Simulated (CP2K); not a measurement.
Si:

```xyz
2
Lattice="3.8493 0.0000 0.0000 1.9246 3.3336 0.0000 1.9246 1.1112 3.1429" Properties=species:S:1:pos:R:3 pbc="T T T"
Si    3.8493    2.2224    1.5715
Si    5.7739    3.3336    2.3572
```

Base run:

```yaml
Program: CP2K 2026.2
Functional: vdW-DF2
Potentials_or_basis: POTENTIAL_UZH Si GTH-PBE-q4; TZVP-MOLOPT-PBE-GTH basis
Density_cutoff: 9184 eV
k_mesh: 8 × 8 × 8
Occupations: fermi-dirac, width 0.05 eV
Spin: no spin polarisation
```

Its results: band gap on the k mesh 1.07 eV, indirect (least direct gap 2.83 eV); pressure 2.7 GPa.

After a change of settings the same cell gave: band gap on the k mesh 0.59 eV, indirect (least direct gap 2.50 eV); pressure 0.5 GPa. Which change was it?
A. functional from vdW-DF2 to BEEF-vdW; ngrids from 5 to 4
B. functional from vdW-DF2 to PW91; ngrids from 5 to 4
C. functional from vdW-DF2 to PBEsol

C.

Caveats: the potentials were made for another functional, which shifts forces and pressure; the basis of atomic orbitals isn't converged, which shifts pressures, moduli and gaps.

Not every run made on this cell is shown here.

Wall-clock times with 2 atoms in the input: PBEsol single point, 27 s; PBE single point, 27 s; vdW-DF2 single point, 31 s; PW91 single point, 33 s; BEEF-vdW single point, 38 s. They ran on one thread of Arm Neoverse V1 or Arm Neoverse V2. This isn't a like-for-like benchmark. The hosts were shared with other jobs.
